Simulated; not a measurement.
Write a Python script for the program through its Python package that makes a point defect in a supercell of LiHF2, space group C2/m. Level of theory (first run): PBEsol, PAW, cutoff 420 eV, 2×2×2 k-points, Gaussian smearing of 0.05 eV.

Contents of `lihf2.xyz`:
```text
4
Lattice="2.547496 -1.534899 0.0 2.547496 1.534899 0.0 -2.526944 0.0 4.20152" Properties=species:S:1:pos:R:3 pbc="T T T"
Li    0.00000000    0.00000000    0.00000000
H    -1.26347200    0.00000000    2.10076000
F    -0.82803731   -0.00000000    3.15408947
F     3.39608531    0.00000000    1.04743053
```

`defect.py`
```python
# -*- coding: utf-8 -*-
'''A vacancy in a supercell of LiHF2, against the perfect cell.'''

import argparse

import dft as az
import numpy as np

parser = argparse.ArgumentParser(description='A vacancy in a supercell of LiHF2, against the perfect cell.')
parser.add_argument('--ecut', type=float, required=True, help='plane-wave cutoff (eV)')
parser.add_argument('--filling', required=True, help='how the bands are filled')
parser.add_argument('--smearing-width', type=float, required=True, help='smearing width (eV)')
args = parser.parse_args()


def main():
    structure = az.Crystal.from_extxyz('lihf2.xyz')
    host = structure.supercell(2, 2, 1)
    defective = host.vacancy('F', at=(0.209803, 0.209803, 0.750702))

    def prepare(structure):
        return (
            structure.calculation()
            .functional(az.Functional.PBESOL)
            .pseudopotentials('paw')
            .kpoints(2)
            .basis(args.ecut)
            .occupations(args.filling, width=args.smearing_width)
            .band_table()
        )


    perfect = prepare(host).run(threads=1).report
    calculation = prepare(defective).forces()
    done = calculation.run(threads=1)
    summary = done.report

    n_host, n_defect = len(perfect['lattice']['sites']), len(summary['lattice']['sites'])
    print(f'perfect cell: {n_host} atoms, F = {perfect["free_energy_ev"]:.4f} eV')
    print(f'defect cell:  {n_defect} atoms, F = {summary["free_energy_ev"]:.4f} eV')
    # chemical potentials are still to be added to this difference
    print(f'difference {summary["free_energy_ev"] - perfect["free_energy_ev"]:.4f} eV (no chemical potentials)')

    for site in done.lattice.sites:
        print(f'{site.symbol:2s}', ' '.join(f'{v:8.4f}' for v in site.position_ang))


if __name__ == '__main__':
    main()
```

`python defect.py --ecut 420.0 --filling gaussian --smearing-width 0.05` gives:
```text
perfect cell: 16 atoms, F = -7293.1920 eV
defect cell:  15 atoms, F = -6488.6357 eV
difference 804.5563 eV (no chemical potentials)
Li   0.0000   0.0000   0.0000
H   -1.2635   0.0000   2.1008
F    3.3961   0.0000   1.0474
Li   2.5475   1.5349   0.0000
H    1.2840   1.5349   2.1008
F    1.7195   1.5349   3.1541
F    5.9436   1.5349   1.0474
Li   2.5475  -1.5349   0.0000
H    1.2840  -1.5349   2.1008
F    1.7195  -1.5349   3.1541
F    5.9436  -1.5349   1.0474
Li   5.0950   0.0000   0.0000
H    3.8315   0.0000   2.1008
F    4.2670   0.0000   3.1541
F    8.4911   0.0000   1.0474
```

What to keep in mind:
- Absolute energies stand on the zero of these potentials, so only differences at equal settings mean something. A total without «per atom» is that of the whole cell that was run.
- The cell holds an odd number of electrons and is run without spin, so a magnetic state may lie lower.
- Extra carriers fill band states at a few k-points, so forces and energy hang on the mesh.
- The atoms stand at ideal sites; relaxing them can change energy and levels by an eV or more.
- The difference holds no chemical potentials.
- The structure comes from a database of computed cells and needn't be a stable or known phase.
- The supercell is small, so the defect meets its images and the energies aren't those of an isolated defect; a partly filled defect level may also lower its energy by spin or distortion. For a charged cell the difference holds no correction, alignment or term for the electrons' reservoir.
- It ran for 5.5 s on 1 thread of Arm Neoverse V2 (shared host), peak memory 0.43 GiB.
